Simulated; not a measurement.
What moves the pressure of ThTe?

```yaml
crystal:
  lattice:
    - [3.82700, 0.00000, 0.00000]
    - [0.00000, 3.82700, 0.00000]
    - [0.00000, 0.00000, 3.82700]
  atoms:
    - { symbol: Th, position: [0.00000, 0.00000, 0.00000] }
    - { symbol: Te, position: [0.50000, 0.50000, 0.50000] }
```

Atom numbers follow the list: Th1, Te2.

The cell is COD entry 9008792, as deposited and not checked against the literature; nothing was relaxed.

Computed with an electronic-structure code, DFT, PBE, all-electron LAPW, scalar-relativistic.

Sampling and basis: a Γ-centred 9×9×9 k mesh, Fermi–Dirac smearing of 0.05 eV, basis error target 0.5 meV/atom, no spin polarisation.

Spin–orbit coupling is off unless a change turns it on.

In this reference run the pressure is 1.9 GPa (positive in compression). Each change below is made alone, on the same k mesh, with fractional coordinates held unless an atom is moved; x, y and z are the Cartesian axes.

**Question.** Order the changes by the shift of the pressure, most negative first.
A. x and y strained by +1 %, z held
B. no relativity
C. functional pbesol
D. atom 1 (Th) moved by (0.0462, 0.0462, 0.0462) Å
E. volume scaled by 1.025
F. functional lda

**Answer.** F (-5.2 GPa), C (-3.7 GPa), E (-2.2 GPa), A (-1.8 GPa), D (+0.2 GPa), B (+3.7 GPa).

Time and hardware: 7 timed runs behind this (inputs of 2 atoms) needed 10 to 48 s of wall time each (median 16 s), on one thread of Intel Xeon Platinum 8488C (Sapphire Rapids), where recorded. Some hosts were shared with other jobs. The program was a development build.
